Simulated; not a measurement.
A first try at a comparison of functionals at one structure of YRh2, space group Fd-3m, using the program, Python API.

`xc.py`:
```python
import dft as az
import numpy as np

CUTOFF_EV = 470
KMESH = (6, 6, 6)
OCCUPATIONS = "cold"
SIGMA = 0.15


def main() -> None:
    vectors = np.array([
        [0.0, 3.749, 3.749],
        [3.749, 0.0, 3.749],
        [3.749, 3.749, 0.0],
    ])
    yrh2 = (
        az.Lattice(vectors)
        .atom("Y", (0.0, 0.0, 0.0))
        .atom("Y", (0.25, 0.25, 0.25))
        .atom("Rh", (0.625, 0.625, 0.625))
        .atom("Rh", (0.125, 0.625, 0.625))
        .atom("Rh", (0.625, 0.625, 0.125))
        .atom("Rh", (0.625, 0.125, 0.625))
    )

    calc = (
        yrh2.calculation()
        .pseudopotentials("paw")
        .basis(CUTOFF_EV)
        .kpoints(*KMESH, center="gamma")
        .occupations(OCCUPATIONS, width=SIGMA)
    )

    rows = []
    for value in ["blyp", "lda", "pbesol"]:
        report = calc.functional(value).run(threads=1, backend="cpu").report
        rows.append((value, report["free_energy_ev"] / len(report["lattice"]["sites"]), report["n_iterations"], report["n_kpoints"]))

    print("  functional   F/atom (eV)    iterations      k-points")
    for row in rows:
        print(f"{str(row[0]):>12s}  {row[1]:12.5f}  {row[2]:12d}  {row[3]:12d}")


if __name__ == "__main__":
    main()
```

```console
$ python xc.py
Traceback (most recent call last):
  File "xc.py", line 45, in <module>
    main()
    ~~~~^^
  File "xc.py", line 17, in main
    az.Lattice(vectors)
    ~~~~~~~~~~^^^^^^^^^
TypeError: Lattice.__init__() takes 1 positional argument but 2 were given
$ echo $?
1
```

Why does it end like this?

The fault: a lattice is made by Lattice.of, not by the class itself. The correction:

```diff
--- before
+++ after
@@ -16,3 +16,3 @@
     yrh2 = (
-        az.Lattice(vectors)
+        az.Lattice.of(vectors)
         .atom("Y", (0.0, 0.0, 0.0))
```

With that change:

```console
$ python xc.py
  functional   F/atom (eV)    iterations      k-points
        blyp   -5565.91597             7            16
         lda   -5435.01647             6            16
      pbesol   -5491.58119             6            16
```

Notes:
- Spin is left out of this run.
- BLYP can be off by several per cent in the lattices of metals, and by several GPa in the pressure at a fixed cell.
- The mesh is modest for a metal, so energies can be off by several to tens of meV an atom and pressures by half a GPa or more; differences at equal mesh fare better.
- The structure is a deposited one; some such entries were measured under pressure or heat, so a shift against it needn't be the functional's error alone.
- Total energies of different functionals can't be compared; pressures, moments and gaps at this one structure can.
- Finished in 11 s on 1 thread of Arm Neoverse V2, with other jobs on the host, peak memory 0.47 GiB.
